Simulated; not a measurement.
# From the elastic tensor of SnS at 7 GPa (stress–strain coefficients) to moduli and sound speeds

The calculation used DFT PBE+D3(BJ), scalar-relativistic, plane waves, PAW. Plane waves to 420 eV; Γ-centred k mesh 8×8×8; fixed occupations. No spin polarisation.

Symmetry: Fm-3m, No. 225, cubic system. Conventional cell: a = 5.582 Å, b = 5.582 Å, c = 5.582 Å, α = 90.00°, β = 90.00°, γ = 90.00°. Sn (site symmetry m-3m) has 6 S at 2.79 Å as nearest neighbours. Around S (site symmetry m-3m) lie 6 Sn at 2.79 Å.

Spin–orbit coupling is left out, which matters for heavy elements. Other phases may be more stable at this pressure. The bands were filled as in an insulator; under compression the gap may have closed between mesh points.

Relaxed-ion constants (GPa, on the Cartesian axes of the calculation):
C11 = 222.3, C12 = 17.0, C13 = 17.0, C22 = 222.3, C23 = 17.0, C33 = 222.3, C44 = 15.8, C55 = 15.8, C66 = 15.8 GPa; the others vanish.

Density 5.757 g/cm³; 2 atoms in 43.49 Å³.

The values that follow are for a polycrystal of randomly turned grains, by Hill's mean where one number stands. In a crystal this anisotropic the Voigt and Reuss bounds lie far apart, so Hill's mean and the sound speeds and Debye temperature from it are rough.

```json
{
  "Bulk modulus, Voigt / Reuss / Hill": "85.4 / 85.4 / 85.4 GPa",
  "Shear modulus, Voigt / Reuss / Hill": "50.5 / 23.8 / 37.2 GPa",
  "Young's modulus": "97 GPa",
  "Poisson ratio": "0.310",
  "Pugh ratio B/G": "2.30",
  "Universal anisotropy index": "5.60",
  "Longitudinal and transverse sound speeds": "4842 and 2541 m/s",
  "Debye temperature from the mean sound speed": "303 K"
}
```

This rock-salt form isn't the usual stable structure of the compound at low pressure.

Cost: 1 run of about 0.076 core-minutes, on AMD EPYC 9R45 (Zen 5) (shared hosts).